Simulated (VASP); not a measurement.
The system is BeF2.

```xyz
9
Lattice="4.7390 0.0000 0.0000 -2.3695 4.1041 0.0000 0.0000 0.0000 5.1875" Properties=species:S:1:pos:R:3 pbc="T T T"
Be    2.2273    0.0000    1.7292
Be   -1.1137    1.9289    3.4583
Be    1.2558    2.1752    0.0000
F     1.3404    1.0962    1.1056
F     3.1194    0.6127    2.8347
F     2.6486    2.3951    4.5639
F     0.2791    1.7089    4.0819
F    -1.0291    3.0079    2.3528
F     0.7499    3.4914    0.6236
```

* Program: VASP 6.6.1
* Task: relaxation of cell and atoms
* Functional: LDA
* Potentials or basis: VASP PAW LDA potentials, release 64 (Be, F)
* Cutoff: 600 eV
* k mesh: 6 × 6 × 4
* Occupations: gaussian, width 0.02 eV
* Spin: no spin polarisation

At the start: pressure -3.0 GPa; volume 11.21 Å³/atom.

Q: Where does the relaxation end?

A: Over 33 steps the energy falls by 8.8 meV/atom and the volume is 10.05 Å³/atom (-10.3 %); space group P3_121 (No. 152, to 0.05 Å).

The path:
```
step  energy change (eV)  largest force (eV/Å)  pressure (GPa)  volume (Å³)
   1              0.0000                0.0738           -2.97       100.89
   2             -0.0277                0.1170            0.07        97.88
   3             -0.0278                0.1056           -0.12        98.06
   4             -0.0308                0.0921           -0.10        97.77
   5             -0.0370                0.0805           -0.04        96.93
   6             -0.0364                0.1828            0.06        95.26
   7             -0.0390                0.1157            0.02        96.16
   8             -0.0415                0.0792           -0.04        95.90
   9             -0.0424                0.1531           -0.08        95.61
  10             -0.0442                0.1516           -0.08        95.46
  11             -0.0492                0.1467           -0.11        94.99
  12             -0.0585                0.1358           -0.20        94.05
  13             -0.0721                0.1103           -0.47        92.20
  14             -0.0628                0.1697           -1.34        88.56
  15             -0.0758                0.0915           -0.64        91.16
  16             -0.0766                0.1078            0.71        90.12
  17             -0.0783                0.0467            0.09        90.59
  18             -0.0790                0.0250            0.21        90.54
  19             -0.0790                0.0324            0.25        90.53
  20             -0.0794                0.0157            0.03        90.68
  21             -0.0795                0.0113           -0.02        90.73
  22             -0.0795                0.0102           -0.04        90.75
  23             -0.0795                0.0070           -0.02        90.72
  24             -0.0795                0.0102           -0.01        90.69
  25             -0.0795                0.0091           -0.01        90.67
  26             -0.0796                0.0063            0.01        90.62
  27             -0.0796                0.0147            0.04        90.51
  28             -0.0796                0.0067            0.01        90.57
  29             -0.0796                0.0079            0.02        90.56
  30             -0.0796                0.0062            0.00        90.56
  31             -0.0796                0.0080           -0.04        90.55
  32             -0.0796                0.0064           -0.04        90.53
  33             -0.0796                0.0037           -0.01        90.48
```

Final structure:
```
Be F
1.0
     4.56134    0.00000    0.00000
    -2.28067    3.95024    0.00000
     0.00000    0.00000    5.02170
Be F
3 6
Direct
  0.45621 0.00000 0.33333
  0.00000 0.45621 0.66667
  0.54379 0.54379 0.00000
  0.40852 0.28906 0.23097
  0.71094 0.11946 0.56430
  0.88054 0.59148 0.89763
  0.28906 0.40852 0.76903
  0.11946 0.71094 0.43570
  0.59148 0.88054 0.10237
```

Caveat: the volume moved by -10 % from the deposited cell, more than functionals usually miss.

Run time: the LDA cell relaxation behind this (9 atoms in its input) took 9.6 min (wall time) on one MPI rank of Intel Xeon 6975P-C (Granite Rapids). Command: `mpirun -np 1 vasp_std > vasp.out`. The host was shared, so the time is rough.
